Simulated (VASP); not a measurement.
The system is SrBi3.

```
Sr Bi
1.0
     5.05222    0.00000    0.00000
     0.00000    5.05222    0.00000
     0.00000    0.00000    5.05222
Sr Bi
1 3
Direct
  0.00000 0.00000 0.00000
  0.50000 0.50000 0.00000
  0.50000 0.00000 0.50000
  0.00000 0.50000 0.50000
```

The cell is a database's computed one.

| Property | Result |
| --- | --- |
| Program | VASP 6.6.1 |
| Task | relaxation of cell and atoms |
| Functional | PBE |
| Dispersion | D3(BJ) |
| Potentials or basis | VASP PAW PBE potentials, release 64 (Sr_sv, Bi_d) |
| Cutoff | 600 eV |
| k mesh | 8 × 8 × 8 |
| Occupations | gaussian, width 0.03 eV |
| Spin | no spin polarisation |

At the start: pressure -1.5 GPa; volume 32.24 Å³/atom.

Problem. How do energy, volume and symmetry change on relaxing?

Solution. Over 3 steps the energy falls by 5.2 meV/atom and the volume is 31.15 Å³/atom (-3.4 %); space group Pm-3m (No. 221, to 0.05 Å).

Step by step:
```csv
step,energy change (eV),largest force (eV/Å),pressure (GPa),volume (Å³)
1,0.0000,0.0000,-1.48,128.96
2,-0.0194,0.0000,0.46,123.46
3,-0.0210,0.0000,0.02,124.61
```

Final structure:
```
Sr Bi
1.0
     4.99478    0.00000    0.00000
     0.00000    4.99478    0.00000
     0.00000    0.00000    4.99478
Sr Bi
1 3
Direct
  0.00000 0.00000 0.00000
  0.50000 0.50000 0.00000
  0.50000 0.00000 0.50000
  0.00000 0.50000 0.50000
```

Caveat: pairwise dispersion overbinds metals, which lowers pressure and volume.

Time and hardware: the PBE+D3(BJ) cell relaxation behind this (4 atoms in its input) took 2.1 min (wall time) on one MPI rank of Intel Xeon 6975P-C (Granite Rapids). Command: `mpirun -np 1 vasp_std > vasp.out`. The host was shared with other jobs, which can slow a run.
